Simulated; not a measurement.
**Strain response of HfSeS**

The calculation used DFT PBE, scalar-relativistic, plane waves, PAW. (420 eV cutoff, 9×9×4 k-mesh, Gaussian smearing of 0.02 eV, no spin polarisation)

Starting point, cell and atoms relaxed:

```
CELL_PARAMETERS angstrom
3.71091 0.00000 0.00000
-1.85546 3.21375 0.00000
0.00000 0.00000 6.87934
ATOMIC_POSITIONS crystal
Hf 0.66667 0.33333 0.98853
Se 0.00000 0.00000 0.22515
S 0.33333 0.66667 0.78632
```

Deformation: all cell vectors scaled alike, the atoms relaxed, all within the symmetry that the strain leaves. Energies are extrapolated to zero smearing. Gaps are Kohn–Sham gaps over the whole zone.

Spin-orbit coupling is left out, which matters for the bands and energies of heavy elements.

```tsv
strain (%)	ΔE (meV/atom)	a (Å)	b (Å)	c (Å)	gap (eV)
-6.0	92.1	3.488	3.488	6.467	metal
-4.0	40.1	3.562	3.562	6.604	0.14
-2.0	9.8	3.637	3.637	6.742	0.48
+0.0	0.0	3.711	3.711	6.879	0.77
+2.0	8.1	3.785	3.785	7.017	1.03
+4.0	31.8	3.859	3.859	7.155	1.25
+6.0	69.0	3.934	3.934	7.292	1.45
```

(1) What stiffness (1/V) d²E/dε² at zero strain does a cubic fit over all points give?

Results:

(1) A cubic fit gives (1/V) d²E/dε² = 262 GPa at zero strain (nine times the bulk modulus at fixed shape).

Timing: 13 of the runs behind this (inputs of 3 atoms) took 11 to 78 s of wall time each (median 39 s), on one thread (processor not recorded). Among them: PBE single point, 11 s; PBE relaxation (6 runs), 48 to 78 s each. This isn't a like-for-like benchmark. The program was a development build.
